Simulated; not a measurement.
A crystal relaxed with r2SCAN has space group I4/mcm (No. 140) and a = 5.518 Å, c = 7.827 Å.

```csv
atom,site,x,y,z
Sr,4b,0.0000,0.5000,0.2500
Xx,4c,0.0000,0.0000,0.0000
O,8h,0.2669,0.7669,0.0000
O,4a,0.5000,0.5000,0.2500
```

The r2SCAN gap is direct at Γ: 2.31 eV. With HSE06 the gap is 3.39 eV and direct, at Γ. Meshes: r2SCAN 6×6×6, HSE06 4×4×4.

Problem. Which element is Xx?
A. Ti
B. Zr
C. Hf
D. Sn

Solution. A. Xx is Ti: a 10-atom cell of SrTiO3 (I4/mcm) from a materials database. Around Sr lie 12 O at 2.67–2.86 Å; around Ti lie 6 O at 1.96 Å; around O lie 2 Ti at 1.96 Å and 4 Sr at 2.67–2.86 Å; around O lie 2 Ti at 1.96 Å and 4 Sr at 2.76 Å.

Calculated for a static, non-magnetic cell.

The meshes of the hybrids are coarse, so their gaps aren't converged to the digits shown.

Run times: 7 timed runs behind this (inputs of 10 atoms) took 7.1 to 98 s of wall time each (median 34 s), on 2 threads of AMD EPYC 7R13 (Zen 3), plus one NVIDIA H100 GPU for 2 of the runs. The hosts were shared with other jobs. The program was a development build.
